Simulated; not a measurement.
**Compressing CoPtO2: a fit and a missing row**

CoPtO2, R-3m, a = 2.810 Å, c = 17.698 Å. The structure is a Materials Project entry; whether it is the stable form wasn't checked. The program: PBEsol, PAW, 420 eV, Γ-centred 8×8×8 mesh on 16 atoms, Gaussian smearing 0.10 eV; no spin polarisation. Shape and atoms are relaxed at each volume; pressure is positive in compression.

```tsv
V (Å³/atom)	P (GPa)
8.877	?
9.180	30.73
9.482	18.64
9.785	8.51
10.088	0.00
10.390	-7.15
10.693	-13.13
11.096	-19.60
```

Q: Take V0 = 10.088 Å³/atom, fit the third-order Birch–Murnaghan form to the other rows, and predict the missing pressure.

A: With the Eulerian strain f = ½[(V0/V)^(2/3) − 1] and y = P/[3f(1 + 2f)^(5/2)], the form is the line y = B0 + 1.5 B0 (B0′ − 4) f. Rows (f, y): 0.03245, 269.7; 0.02108, 265.8; 0.01027, 262.5; -0.00974, 257.0; -0.01904, 253.3; -0.03076, 248.9. Means f = 0.0007100, y = 259.53; Σ(Δf)² = 0.003003, ΣΔfΔy = 0.9629; the slope is their ratio. y = 259.3 + 320.6 f GPa, so B0 = 259.3 GPa and B0′ = 4 + 2 × (320.6)/(3 × 259.3) = 4.82. At V = 8.877, f = 0.04450, y = 273.57 and P = 45.20 GPa. The run gave 45.14 GPa, so the fit is 0.06 GPa too high, a small miss on the scale of the series.

Spin–orbit coupling is left out, which can shift energies with elements as heavy as these.

Cost: 8 runs of about 59 core-minutes in all, on Intel Xeon 6975P-C (Granite Rapids) (shared hosts).

The curve describes a stiff oxide whose resistance to compression grows smoothly: y rises with f in every fitted row, and B0′ = 4.82 means that it stiffens somewhat faster than the second-order form allows. CoPtO2 is known as a metallic delafossite, with edge-sharing CoO6 octahedra joined by linear O–Pt–O units. The large B0 of 259.3 GPa probably reflects this framework: shortening the strong Co–O and Pt–O bonds quickly raises the overlap repulsion between filled shells, and there are no large voids or weakly bound layers to absorb the strain first. Metallic conduction within the Pt sheets doesn't make the lattice soft.

The missing row lies beyond the compressed end of the fitted data, so the small miss tests extrapolation and not just interpolation. It supports a single smooth equation of state along the computed branch, but doesn't rule out a transition to another structure under pressure. Nor can the volumes alone show how the compression is shared between the layer plane and the stacking axis.
